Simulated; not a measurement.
A crystal relaxed with r2SCAN has space group P2_1/c (No. 14) and a = 7.448 Å, b = 7.726 Å, c = 12.858 Å, β = 124.9°.

| atom | site | x | y | z |
| --- | --- | --- | --- | --- |
| Xx | 4e | 0.2708 | 0.4315 | 0.2508 |
| Sn | 2a | 0.0000 | 0.0000 | 0.0000 |
| Br | 4e | 0.8286 | 0.5058 | 0.2565 |
| Br | 4e | 0.7751 | 0.2175 | 0.4677 |
| Br | 4e | 0.3246 | 0.3073 | 0.5384 |

With r2SCAN the valence top lies at E and the conduction bottom at Γ, 2.22 eV higher; the smallest vertical gap, at Γ, is 2.23 eV. Least and direct gap differ so little that the kind isn't settled. With HSE06 the valence top lies at E and the conduction bottom at Γ, 2.90 eV higher; the smallest vertical gap, at Γ, is 2.91 eV. Least and direct gap differ so little that the kind isn't settled. PBE gives an indirect gap of 1.84 eV, from E to Γ; the least direct gap is 1.85 eV at Γ. Least and direct gap differ so little that the kind isn't settled. Meshes: r2SCAN 4×4×4, HSE06 2×2×2, PBE 4×4×4. r2SCAN's ε∞ is 3.2 along all three axes, to this precision.

Question: Which element is Xx?
A. Rb
B. Cs
C. Li
D. K

Answer: D. Xx is K: K₂SnBr₆ (P2_1/c) from a database of computed structures. K is surrounded by 8 Br at 3.34–3.61 Å; Sn is surrounded by 6 Br at 2.62–2.64 Å; Br is surrounded by 1 Sn at 2.62 Å and 2 K at 3.36–3.38 Å; Br is surrounded by 1 Sn at 2.64 Å and 3 K at 3.43–3.58 Å; Br is surrounded by 1 Sn at 2.63 Å and 3 K at 3.34–3.61 Å.

No spin polarisation and no zero-point or thermal motion.

Spin-orbit coupling is left out, which matters wherever the heavy atoms make up the band edges.

The meshes of the hybrids are coarse, so their gaps aren't converged to the digits shown.

For a response run the program warns that the ground state's bands aren't all converged, so ε∞ carries an extra error.

Timing: 7 timed runs behind this (inputs of 18 atoms) took 11 s to 2.7 min of wall time each (median 42 s), on one NVIDIA H100 GPU, with 4 threads of AMD EPYC 7R13 (Zen 3). For example: PBE relaxation, 11 s; r2SCAN single point, 37 s; PBE band structure, 38 s; r2SCAN relaxation, 42 s; HSE06 single point, 2.2 min. This isn't a like-for-like benchmark. The hosts were shared, so the times are rough. The program was a development build.
